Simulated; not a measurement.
# MgCu2-type YbNi2

**What was measured.** A cell as deposited of cubic YbNi2 (space group Fd-3m), temperature not stated, from the Crystallography Open Database (1973), has a = 7.099 Å and 14.91 Å³/atom.

Method: r²SCAN, scalar-relativistic; collinear spin; PAW, 500 eV, Γ-centred 8×8×8 mesh, 0.05 eV Gaussian smearing; PAW files: the program's generated set soft_2.

Space group Fd-3m:1 (No. 227). a = 7.052 Å, b = 7.052 Å, c = 7.052 Å, α = 90.00°, β = 90.00°, γ = 90.00°
```csv
atom,site,symmetry,x,y,z
Yb,8a,-43m,0.2500,0.2500,0.2500
Ni,16d,.-3m,0.1250,0.6250,0.1250
```

The start was a prototype's sites filled with these elements; the Crystallography Open Database holds the compound in this structure.

Magnetic state: ferromagnetic, site spin moments Yb 0.15; Ni 0.26 μB.

The cell above was scaled in volume, its shape and atoms being fixed by the lattice's symmetry. Energies are counted from the cell above.

The cell is relaxed to zero pressure at this level.

```csv
V (Å³/atom),ΔE (meV/atom),P (GPa),largest moment (μB)
14.03,9.0,5.3,0.24
14.32,2.0,2.4,0.25
14.61,0.0,-0.1,0.26
14.91,2.6,-2.3,0.26
15.20,?,?,?
15.64,24.3,-7.0,0.27
```

(1) Fill in the withheld row.

(2) What do the points give for the equilibrium volume, the bulk modulus and its pressure derivative (third-order Birch–Murnaghan)?

Answers:

(1) ΔE (meV/atom): 8.6, P (GPa): -4.3, largest moment (μB): 0.26.

(2) V0 = 14.59 Å³/atom, B0 = 120 GPa, B0′ isn't fixed: the energies give 5.5, and a fit of the pressures differs by over 0.35.

B0·V0 = 120.4 GPa × 14.59 Å³ = 10.97 eV/atom sets the scale: near the minimum ΔE ≈ ½ B0 V0 x², with x = V/V0 − 1, and a pressure of 1.2 GPa squeezes the volume by about 1 %. At the ends of the curve: x = −3.9 % predicts 8.2 meV/atom and the run gives 9.0; x = +7.2 % predicts 28.1 meV/atom and the run gives 24.3. The curve is steeper than the parabola on the compressed side and flatter on the expanded side: the bulk modulus rises with pressure.

**Comparison.** The computed cell (7.052 Å, 14.61 Å³/atom) differs from the database's by −2.0 % in volume, about −0.7 % in length. The static lattice lacks zero-point motion and thermal expansion, roughly 0.7 to 1.8 % in volume at 300 K (room temperature assumed) by Grüneisen's rule, γ·3k_BT/(B0·V0) with γ of 1 to 2.5; that is too little for this miss.

Without a U the 4f levels of Yb lie too near the Fermi level, so their share of the states there, and what hangs on it, is overstated. These numbers lack spin–orbit coupling. The run wasn't fully tested for a lower electronic state. Site moments are of spin, integrated over atomic spheres. The run is a metal.

Timing: 6 of the runs behind this (inputs of 6 atoms) took 50 s to 2.5 min of wall time each (median 56 s), on 4 threads of Arm Neoverse V2. Launch command: `dft run input.yaml --threads 4 --pin off --max-ram 7168MiB --backend cpu --events-out ev --progress --plain --runs-dir out`. The hosts were shared, and the program was a development build.
